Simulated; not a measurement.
Structure: MgO₂H₄Cl₂ (from a published structure, hydrogen sites as listed), at its r2SCAN+rVV10 minimum. The symmetry is C2/m (No. 12, monoclinic); a = 7.207 Å, b = 8.464 Å, c = 3.625 Å, β = 98.2° in the conventional setting, 12.16 Å³ an atom. Mg has 2 O at 2.02 Å and 4 Cl at 2.48–2.56 Å; H has 1 O at 0.97 Å and 1 Cl at 2.21 Å; Cl has 2 H at 2.21 Å and 2 Mg at 2.48–2.56 Å; O has 2 H at 0.97 Å and 1 Mg at 2.02 Å.

```xyz
9
Lattice="3.6033 -4.2322 0.0185 3.6033 4.2322 0.0185 -0.5353 0.0000 3.5851" Properties=species:S:1:pos:R:3 pbc="T T T"
Mg    0.0000    0.0000    0.0000
H     4.1194   -1.6320    0.6048
H     2.5519   -1.6320    3.0173
H     2.5519    1.6320    3.0173
H     4.1194    1.6320    0.6048
Cl    1.4690    0.0000    1.9951
Cl    5.2023    0.0000    1.6271
O     3.6033   -2.2134    0.0185
O     3.6033    2.2134    0.0185
```

4 runs of a PAW code on this cell differ in the functional (and in the settings that go with it). Levels are in eV from each run's valence top; v1 is the last filled band, c1 the first empty one.

Run A, mean stress +0.9 GPa (compression positive):

| point | v5 | v3 | v1 | c1 | c2 | c3 |
| --- | --- | --- | --- | --- | --- | --- |
| Γ | -0.39 | -0.26 | 0.00 | 6.96 | 8.90 | 9.63 |
| Y | -1.46 | -0.55 | -0.07 | 9.34 | 10.20 | 10.49 |
| M | -1.55 | -0.30 | -0.18 | 8.48 | 9.07 | 10.11 |
| A | -2.01 | -0.86 | -0.20 | 10.07 | 10.27 | 11.37 |
| L₂ | -1.61 | -0.78 | -0.35 | 9.63 | 9.66 | 10.97 |
| V₂ | -1.13 | -0.46 | -0.22 | 8.81 | 8.87 | 10.37 |

Run B, mean stress +0.6 GPa (compression positive):

| point | v5 | v3 | v1 | c1 | c2 | c3 |
| --- | --- | --- | --- | --- | --- | --- |
| Γ | -0.43 | -0.25 | 0.00 | 6.18 | 8.01 | 8.79 |
| Y | -1.09 | -0.53 | -0.10 | 8.58 | 9.40 | 9.55 |
| M | -1.48 | -0.25 | -0.22 | 7.65 | 8.18 | 9.28 |
| A | -1.84 | -0.85 | -0.24 | 9.20 | 9.45 | 10.46 |
| L₂ | -1.42 | -0.79 | -0.31 | 8.72 | 8.82 | 10.09 |
| V₂ | -1.13 | -0.43 | -0.25 | 7.98 | 8.06 | 9.52 |

Run C, mean stress +0.9 GPa (compression positive):

| point | v5 | v3 | v1 | c1 | c2 | c3 |
| --- | --- | --- | --- | --- | --- | --- |
| Γ | -0.39 | -0.26 | 0.00 | 7.70 | 9.66 | 10.39 |
| Y | -1.48 | -0.56 | -0.08 | 10.10 | 10.95 | 11.26 |
| M | -1.56 | -0.31 | -0.18 | 9.24 | 9.83 | 10.87 |
| A | -2.03 | -0.87 | -0.20 | 10.85 | 11.03 | 12.14 |
| L₂ | -1.62 | -0.79 | -0.36 | 10.39 | 10.43 | 11.74 |
| V₂ | -1.15 | -0.47 | -0.22 | 9.57 | 9.63 | 11.14 |

Run D, mean stress +2.9 GPa (compression positive):

| point | v5 | v3 | v1 | c1 | c2 | c3 |
| --- | --- | --- | --- | --- | --- | --- |
| Γ | -0.45 | -0.26 | 0.00 | 5.46 | 7.34 | 8.13 |
| Y | -1.01 | -0.53 | -0.11 | 7.77 | 8.64 | 8.83 |
| M | -1.46 | -0.27 | -0.21 | 6.92 | 7.52 | 8.55 |
| A | -1.76 | -0.85 | -0.25 | 8.47 | 8.70 | 9.61 |
| L₂ | -1.38 | -0.80 | -0.30 | 8.01 | 8.04 | 9.32 |
| V₂ | -1.14 | -0.42 | -0.24 | 7.26 | 7.28 | 8.80 |

Question: Match the runs to PBE, r2SCAN, HSE06, PBE0.

Answer: A is HSE06, B is r2SCAN, C is PBE0, D is PBE. In order of the gap: PBE 5.46, r2SCAN 6.18, HSE06 6.96, PBE0 7.70 eV.

No spin polarisation; the structure comes from an open crystallographic database, the properties from the calculation.

The stress of a hybrid is loosely converged in these runs.

The meshes of the hybrids are coarse, so their gaps aren't converged to the digits shown.

Time and hardware: 6 timed runs behind this (inputs of 9 atoms) needed 6.1 to 54 s of wall time each (median 21 s), on 2 threads of AMD EPYC 7R13 (Zen 3), plus one NVIDIA H100 GPU for 2 of the runs. For example: PBE band structure, 6.1 s on 2 threads; r2SCAN single point, 12 s on 2 threads; HSE06 single point, 20 s on one NVIDIA H100 GPU, with 2 threads; PBE0 single point, 21 s on one NVIDIA H100 GPU, with 2 threads; r2SCAN+rVV10 relaxation, 54 s on 2 threads. Launch command of the longest: `dft run input.yaml --threads 2 --pin off --max-ram 20275MiB --backend cpu --events-out ev --progress --plain --runs-dir out`. The times give a sense of scale, and aren't a controlled comparison. The hosts were shared, so the times are rough. The program was a development build.
